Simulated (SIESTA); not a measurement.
## TlCl in SIESTA: the effect of functional

TlCl:

```
Tl Cl
1.0
     3.83400    0.00000    0.00000
     0.00000    3.83400    0.00000
     0.00000    0.00000    3.83400
Tl Cl
1 1
Direct
  0.00000 0.00000 0.00000
  0.50000 0.50000 0.50000
```

Alike in all runs:

| Item | Value |
| --- | --- |
| Program | SIESTA 5.4.2 |
| Task | band structure |
| Basis | DZP (energy shift 0.003 Ry; two zetas on semicore shells) |
| Grid cutoff | 800 Ry |
| Energy shift | 0.003 Ry |
| k mesh | 7 × 7 × 7 |
| Occupations | fermi-dirac, width 0.05 eV |
| Spin | no spin polarisation |

```csv
functional,potentials or basis,pressure (GPa)
LDA,PseudoDojo 0.4 standard (LDA files),-3.1
PBEsol,PseudoDojo 0.4 standard (PBEsol files),-1.4
AM05,PseudoDojo 0.4 standard (PBEsol files),?
WC,PseudoDojo 0.4 standard (PBEsol files),-1.5
PBE,PseudoDojo 0.4 standard (PBE files),1.2
PW91,PseudoDojo 0.4 standard (PBE files),1.0
revPBE,PseudoDojo 0.4 standard (PBE files),2.8
RPBE,PseudoDojo 0.4 standard (PBE files),3.3
BLYP,PseudoDojo 0.4 standard (PBE files),3.7
```

Task: What does the run with functional AM05 give?

Result: Pressure -0.3 GPa.

Caveats: the basis of atomic orbitals isn't converged, which shifts pressures, moduli and gaps; the potentials were made for another functional, which shifts forces and pressure (some runs).

Cost: 9 timed runs behind this (inputs of 2 atoms) took 54 to 57 s of wall time each (median 56 s), on one thread of Arm Neoverse V2. For example: LDA band structure, 54 s; BLYP band structure, 56 s; WC band structure, 56 s; revPBE band structure, 56 s; RPBE band structure, 56 s; AM05 band structure, 57 s. The times give a sense of scale, and aren't a controlled comparison. The hosts were shared with other jobs.
